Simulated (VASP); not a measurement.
# From VASP inputs to the unnamed code: LiHF₂ (database structure)

INCAR

```
GGA = PE
EDIFF = 1E-7
LASPH = .TRUE.
NSW = 0
LWAVE = .FALSE.
IBRION = -1
PREC = Accurate
ISMEAR = -1
ISIF = 2
NELM = 120
ENCUT = 520
LCHARG = .FALSE.
NBANDS = 17
LREAL = .FALSE.
SIGMA = 0.02
```

KPOINTS

```
KPOINTS created by Atomic Simulation Environment
0
Gamma
10 10 10
0 0 0
```

KPOINTS_OPT

```
special points
9
Reciprocal
0.0000000000 0.0000000000 0.0000000000 1
0.5000000000 0.5000000000 0.5000000000 1
0.8082027842 0.1917972158 0.5000000000 1
0.5000000000 -0.1917972158 0.1917972158 1
0.5000000000 0.0000000000 0.0000000000 1
0.3458986079 -0.3458986079 0.0000000000 1
0.6541013921 0.0000000000 0.3458986079 1
0.5000000000 0.0000000000 0.5000000000 1
0.3854170000 0.4479170000 0.4479170000 1
```

POSCAR

```
Li H  F
 1.0000000000000000
     1.4677011469565828    0.8473776522687682    4.3644586948175181
    -1.4677011469565828    0.8473776522687682    4.3644586948175181
    -0.0000000000000000   -1.6947553045871482    4.3644586948078867
 Li  H   F
   1   1   2
Cartesian
  0.0000000000000000 -0.0000000000000000  0.0000000000000000
  0.0000000000000001 -0.0000000000248060  6.5466880422214597
 -0.0000000000000000 -0.0000000000205096  5.4127922681767231
  0.0000000000000001 -0.0000000000291023  7.6805838162661981
```

VASP ran with the recommended PBE PAW datasets (18 valence electrons in the cell).

Q: Write an unnamed-code input for this cell and level of theory.

A: 

```yaml
crystal:
  lattice:
    - [1.467701147, 0.8473776523, 4.3644586948]
    - [-1.467701147, 0.8473776523, 4.3644586948]
    - [0.0, -1.6947553046, 4.3644586948]
  atoms:
    - { symbol: Li, position: [0.0, 0.0, 0.0] }
    - { symbol: H, position: [0.5, 0.5, 0.5] }
    - { symbol: F, position: [0.4133992817, 0.4133992817, 0.4133992817] }
    - { symbol: F, position: [0.5866007183, 0.5866007183, 0.5866007183] }
kpoints:
  mp_grid: { grid: [10, 10, 10] }
  band_path:
    path:
      - [0.0, 0.0, 0.0]
      - [0.5, 0.5, 0.5]
      - [0.8082027842, 0.1917972158, 0.5]
      - [0.5, -0.1917972158, 0.1917972158]
      - [0.5, 0.0, 0.0]
      - [0.3458986079, -0.3458986079, 0.0]
      - [0.6541013921, 0.0, 0.3458986079]
      - [0.5, 0.0, 0.5]
      - [0.385417, 0.447917, 0.447917]
    npoints: 1
hamiltonian:
  xc: pbe
scf:
  occupations: { method: fermi_dirac, width: 0.02 }
  n_extra_bands: 5
output:
  forces: true
  stress: true
  eigenvalues: true
  write_density: true
  write_potential: true
  elf: true
  volumetric_format: npy
```

Other inputs would serve too.

|  | VASP | unnamed code |
| --- | --- | --- |
| gap between bands v and c | 8.44 eV | 8.46 eV |
| least direct gap | 8.64 eV | 8.66 eV |
| pressure | 4.6 GPa | 4.8 GPa |
| largest force | 0.18 eV/Å | 0.11 eV/Å |

Each program uses its own PAW datasets. VASP's cell holds 18 valence electrons and the unnamed code's 18. The unnamed code's stress includes a Pulay correction; VASP's doesn't.

Timing: the PBE single point behind this (4 atoms in its input) took 93 s of wall time on one MPI rank of Intel Xeon Platinum 8488C. Launch command: `mpirun -np 1 vasp_std`. The host was shared with other jobs.
